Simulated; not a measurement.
# Pressure against volume: TaRu

```cif
data_structure
_symmetry_space_group_name_H-M 'P4/mmm'
_symmetry_Int_Tables_number 123
_cell_length_a 3.0530
_cell_length_b 3.0530
_cell_length_c 3.3890
_cell_angle_alpha 90.000
_cell_angle_beta 90.000
_cell_angle_gamma 90.000
_cell_volume 31.59
loop_
_atom_site_label
_atom_site_type_symbol
_atom_site_symmetry_multiplicity
_atom_site_Wyckoff_symbol
_atom_site_fract_x
_atom_site_fract_y
_atom_site_fract_z
_atom_site_occupancy
Ta1 Ta 1 d 0.50000 0.50000 0.50000 1
Ru1 Ru 1 a 0.00000 0.00000 0.00000 1
```

The runs use the primitive cell with vectors (3.053, 0.000, 0.000), (0.000, 3.053, 0.000), (0.000, 0.000, 3.389) Å, to which the k mesh refers.

The cell is COD entry 1523017, as deposited and not checked against the literature; nothing was relaxed.

Spin polarisation is left out, and whether a magnetic state lies lower isn't shown here.

No spin–orbit coupling, which matters for the heavy atoms here.

All numbers are computed: DFT, PBE, all-electron LAPW, scalar-relativistic; DFT, PBE, PAW with the program's default frozen-core files, scalar-relativistic.

For LAPW: a Γ-centred 11×11×10 k mesh, Fermi–Dirac smearing of 0.05 eV, basis error target 0.5 meV/atom, no spin polarisation. PAW takes a cutoff of 420 eV at this cell. The runs share mesh, smearing and spin set-up. Plane-wave (PAW) pressures include the program's estimate of the Pulay term.

The cell above is scaled evenly, with fractional coordinates and shape held.

```
V/V(cell)  V (Å³/atom)  P, LAPW (GPa)  P, PAW (GPa)  free energy over the lowest listed, PAW (meV/atom)
   0.9405       14.854          21.95         21.93                                                72.9
   0.9800       15.478           9.04          8.97                                                13.6
   1.0000       15.794           3.44          3.35                                                 1.5
   1.0200       16.110          -1.61         -1.71                                                 0.0
   1.0600       16.742         -10.26        -10.39                                                24.4
```

(1) What do Birch–Murnaghan fits to the pressures give?

Results:

(1) LAPW: V0 = 16.01 Å³/atom, B0 = 251 GPa, B0′ = 4.2; PAW: V0 = 16.00 Å³/atom, B0 = 252 GPa, B0′ = 4.2.

Time and hardware: 10 timed runs behind this (inputs of 2 atoms) needed 6.9 s to 1.7 min of wall time each (median 52 s), on one thread of Arm Neoverse V1. Launch command: `dft run input.yaml --threads 1 --pin off --max-ram 2048MiB --backend cpu --events-out ev --progress --plain --runs-dir out`. The hosts were shared, and the program was a development build.
